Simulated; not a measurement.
## CrAgO2 (R-3m): the volume from the results

The reference geometry is a structure as deposited in COD; nothing is relaxed.

Settings: PBE, 11×11×11 k mesh, Fermi–Dirac smearing of 0.03 eV. PAW means the program on its default frozen-core files. Site moments are integrated in spheres about the atoms.

The input and its command:

```yaml
crystal:
  lattice:
    - [1.4925, 0.8616952768, 6.17]
    - [-1.4925, 0.8616952768, 6.17]
    - [0.0, -1.7233905535, 6.17]
  atoms:
    - { symbol: Cr, position: [0.5, 0.5, 0.5], spin: 3.0 }
    - { symbol: Ag, position: [0.0, 0.0, 0.0] }
    - { symbol: O, position: [0.1119, 0.1119, 0.1119] }
    - { symbol: O, position: [0.8881, 0.8881, 0.8881] }
magnetization:
  spin_polarized: true
kpoints:
  mp_grid: { grid: [11, 11, 11] }
scf:
  occupations: { method: fermi_dirac, width: 0.03 }
hamiltonian:
  xc: pbe
  pseudopotentials: { kind: paw }
output:
  forces: true
  stress: true
  eigenvalues: true
  populations: true
```

Command: `dft run input.yaml --threads 2 --pin off --max-ram 6144MiB --backend cpu --events-out ev --progress --plain --runs-dir out`

The cell is scaled evenly, and every run starts from the same moments. Some of the runs:

| V/V₀ | cell moment (μB) | largest site moment (μB) | F − F(V₀) (meV/atom) |
| --- | --- | --- | --- |
| 1 | 3.00 | 2.40 | 0 |
| 1.06 | 3.00 | 2.46 | 3 |
| 1.12 | 3.00 | 2.51 | 39 |

Question: Another run of the series gave cell moment (μB) = 2.98, largest site moment (μB) = 2.13, F − F(V₀) (meV/atom) = 707. At which V/V₀ was it made?
A. 1.2
B. 0.76
C. 0.7
D. 0.88
E. 0.82
F. 0.94

Answer: B. V/V₀ = 0.76.

Question: Another run of the series gave cell moment (μB) = 3.00, largest site moment (μB) = 2.34, F − F(V₀) (meV/atom) = 46. At which V/V₀ was it made?
A. 0.88
B. 0.76
C. 0.94
D. 0.7
E. 1.2
F. 0.82

Answer: C. V/V₀ = 0.94.

The whole series:

```csv
V/V₀,cell moment (μB),largest site moment (μB),F − F(V₀) (meV/atom)
0.7,2.89,2.01,1236
0.76,2.98,2.13,707
0.82,3.00,2.21,366
0.88,3.00,2.28,158
0.94,3.00,2.34,46
1,3.00,2.40,0
1.06,3.00,2.46,3
1.12,3.00,2.51,39
1.2,3.00,2.58,125
```

Under strong compression frozen cores are worth checking against an all-electron run. None of this fixes the real material's magnetic order: only patterns that fit the cell were computed, at zero temperature, with a functional that can overstate moments.

Timing: 9 timed runs behind this (inputs of 4 atoms) took 14 to 24 s of wall time each (median 19 s), on 2 threads of Arm Neoverse V1. The hosts were shared, and the program was a development build.
